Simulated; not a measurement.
The cell is a 7-atom cell of Al₂ZnSe₄ started from a crystallographic database; cell and atoms were relaxed with r2SCAN. Al has 4 Se at 2.40 Å; Zn has 4 Se at 2.47 Å; Se has 2 Al at 2.40 Å and 1 Zn at 2.47 Å.

Space group I-4 (No. 82). a = 5.573 Å, b = 5.573 Å, c = 10.901 Å, α = 90.00°, β = 90.00°, γ = 90.00°
```
atom  site  symmetry       x       y       z
  Al    2c      -4..  0.0000  0.5000  0.2500
  Al    2b      -4..  0.5000  0.5000  0.0000
  Zn    2a      -4..  0.0000  0.0000  0.0000
  Se    8g         1  0.2614  0.2488  0.1313
```

The questions ask for values computed with an electronic-structure code on this geometry. No spin polarisation and no zero-point or thermal motion.

**Question.** Is there a gap with PBE, and of what kind?

**Answer.** With PBE the gap is 2.28 eV and direct, at Γ.

**Question.** How does the gap change from PBE to r2SCAN (6×6×6)?

**Answer.** r2SCAN gives a direct gap of 2.87 eV at Γ. The gap differs by +0.59 eV from PBE's.

**Question.** What does HSE06 give for the gap (4×4×4 mesh)?

**Answer.** The HSE06 gap is direct at Γ: 3.30 eV. The gap differs by +1.02 eV from PBE's.

Spin-orbit coupling is left out.

The meshes of the hybrids are coarse, so their gaps aren't converged to the digits shown.

Cost: 5 timed runs behind this (inputs of 7 atoms) took 23 s to 1.8 min of wall time each (median 50 s), on 2 threads of AMD EPYC 7R13 (Zen 3), plus one NVIDIA H100 GPU for one of the runs. Of these: PBE band structure, 23 s on 2 threads; HSE06 single point, 1.8 min on one NVIDIA H100 GPU, with 2 threads. Each time covers all that its run computed. The hosts were shared, and the program was a development build.
